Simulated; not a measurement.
Wanted: the native input for a run.

| Property | Result |
| --- | --- |
| Task | band structure |
| Functional | PBEsol |
| Potentials or basis | built-in PAW |
| Cutoff | 420 eV (not typed: the program's choice for these potentials) |
| k mesh | 6 × 6 × 3 |
| Occupations | fermi-dirac, width 0.05 eV |
| Spin | spin-orbit coupling, no magnetisation |
| Path | [["G", "M", "K", "G", "A", "L", "H", "A"], ["L", "M"], ["K", "H"]] |
| Points for each segment of the path | 14 |

The system is HfTe2.

```
CELL_PARAMETERS angstrom
3.99240 0.00000 0.00000
-1.99620 3.45752 0.00000
0.00000 0.00000 7.03236
ATOMIC_POSITIONS crystal
Hf 0.00000 0.00000 0.00000
Te 0.66667 0.33333 0.75270
Te 0.33333 0.66667 0.24730
```

The cell is a database's computed one.

One way to write it, as run:

input.yaml

```yaml
crystal:
  lattice:
    - [3.9924001523, 0.0, 0.0]
    - [-1.9962000762, 3.457519954, 0.0]
    - [0.0, 0.0, 7.03236271]
  atoms:
    - { symbol: Hf, position: [0.0, 0.0, 0.0] }
    - { symbol: Te, position: [0.6666666667, 0.3333333333, 0.75269935] }
    - { symbol: Te, position: [0.3333333333, 0.6666666667, 0.24730065] }
hamiltonian:
  xc: pbesol
  pseudopotentials: { kind: paw_fr }
magnetization:
  noncollinear: true
  spin_orbit: true
kpoints:
  mp_grid: { grid: [6, 6, 3] }
  band_path:
    path:
      - [[0.0, 0.0, 0.0], [0.5, 0.0, 0.0], [0.3333333333, 0.3333333333, 0.0], [0.0, 0.0, 0.0], [0.0, 0.0, 0.5], [0.5, 0.0, 0.5], [0.3333333333, 0.3333333333, 0.5], [0.0, 0.0, 0.5]]
      - [[0.5, 0.0, 0.5], [0.5, 0.0, 0.0]]
      - [[0.3333333333, 0.3333333333, 0.0], [0.3333333333, 0.3333333333, 0.5]]
    npoints: 14
scf:
  occupations: { method: fermi_dirac, width: 0.05 }
  n_extra_bands: 7
output:
  forces: true
  stress: true
  eigenvalues: true
  fatbands: true
```

Potentials or basis: built-in PAW.

Command:

```console
$ dft run input.yaml --threads 2 --pin off --max-ram 5632MiB --backend cpu --events-out ev --progress --plain --runs-dir out
```

Results of the run:

- Pressure: -2.0 GPa
- Largest force: 0.016 eV/Å
- Band gap on the k mesh: none (metal or under the smearing width)

Caveat: this functional lacks dispersion, which binds the layers, so the pressure and a relaxed spacing across them are unreliable; the PAW data sets come from PBE, with cores solved anew for the run's functional, which leaves a small shift of forces and pressure.

Wall time 2.5 min on 2 threads of Intel(R) Xeon(R) Processor @ 2.50GHz (Skylake/Cascade Lake) (shared host), peak memory 1.1 GiB.
